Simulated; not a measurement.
# ThCdMo₃O₁₂: gradients before and after relaxing the atoms

Start: a COD entry.

```cif
data_ThCdMo3O12
_symmetry_space_group_name_H-M 'P6_3/m'
_symmetry_Int_Tables_number 176
_cell_length_a 9.8030
_cell_length_b 9.8030
_cell_length_c 6.3500
_cell_angle_alpha 90.000
_cell_angle_beta 90.000
_cell_angle_gamma 120.000
loop_
_atom_site_label
_atom_site_type_symbol
_atom_site_symmetry_multiplicity
_atom_site_Wyckoff_symbol
_atom_site_fract_x
_atom_site_fract_y
_atom_site_fract_z
Th Th 2 c 0.3333 0.6667 0.2500
Cd Cd 2 b 0.0000 0.0000 0.0000
Mo Mo 6 h 0.3883 0.2901 0.2500
O11 O 12 i 0.4650 0.2491 0.4718
O23 O 6 h 0.4401 0.4879 0.2500
O29 O 6 h 0.1818 0.1633 0.2500
```

One atom of each set is listed.

Level of theory: DFT, PBE, plane waves and PAW, scalar-relativistic, 420 eV cutoff, Γ-centred 3×3×4 k-points, Fermi–Dirac smearing 0.02 eV.

The largest force at the start is 1.7 eV/Å. Relaxing the ions at fixed cell moves them by 0.052 Å at most (atom 34, O) and 0.034 Å rms.

| site | moved (Å) | first shell before | first shell after | V_zz before (10²¹ V/m²) | η before |
| --- | --- | --- | --- | --- | --- |
| Th | 0.000 | 9 O at 2.45–2.47 Å | 9 O at 2.44–2.45 Å | -3.52 | 0.00 |
| Cd | 0.000 | 6 O at 2.33 Å | 6 O at 2.31 Å | -5.15 | 0.00 |
| Mo | 0.011 | 4 O at 1.74–1.77 Å | 4 O at 1.76–1.81 Å | -3.24 | 0.10 |
| O11 | 0.029 | 1 Mo at 1.74 Å | 1 Mo at 1.77 Å | 2.33 | 0.72 |
| O23 | 0.047 | 1 Mo at 1.74 Å | 1 Mo at 1.76 Å | 2.43 | 0.24 |
| O29 | 0.052 | 1 Mo at 1.77 Å | 1 Mo at 1.81 Å, 2 Cd at 2.31 Å | -3.50 | 0.64 |

(1) What are V_zz and η after the relaxation?

## Answers

(1) 

```tsv
site	V_zz after	η after	change of V_zz
Th	-7.93	0.00	-4.41
Cd	-5.45	0.00	-0.30
Mo	-2.93	0.12	+0.31
O11	2.66	0.65	+0.33
O23	2.40	0.23	-0.03
O29	-3.66	0.71	-0.16
```

The largest change of V_zz is on Th, from -3.52 to -7.93. In per cent, |V_zz| changes by +126 on Th, +6 on Cd, -10 on Mo, -1 to +14 on O (all sites that start above 0.5).

Spin–orbit coupling is left out, which shifts gradients on Th by tens of per cent.

Cost: of two timed runs behind this (inputs of 34 atoms), the shorter needed 97 s of wall time and the longer 6.6 min, on one thread of Arm Neoverse V1. Launch command: `dft run input.yaml --threads 1 --pin off --max-ram 3072MiB --backend cpu --events-out ev --progress --plain --runs-dir out`. The hosts were shared, so the times are rough. The program was a development build.
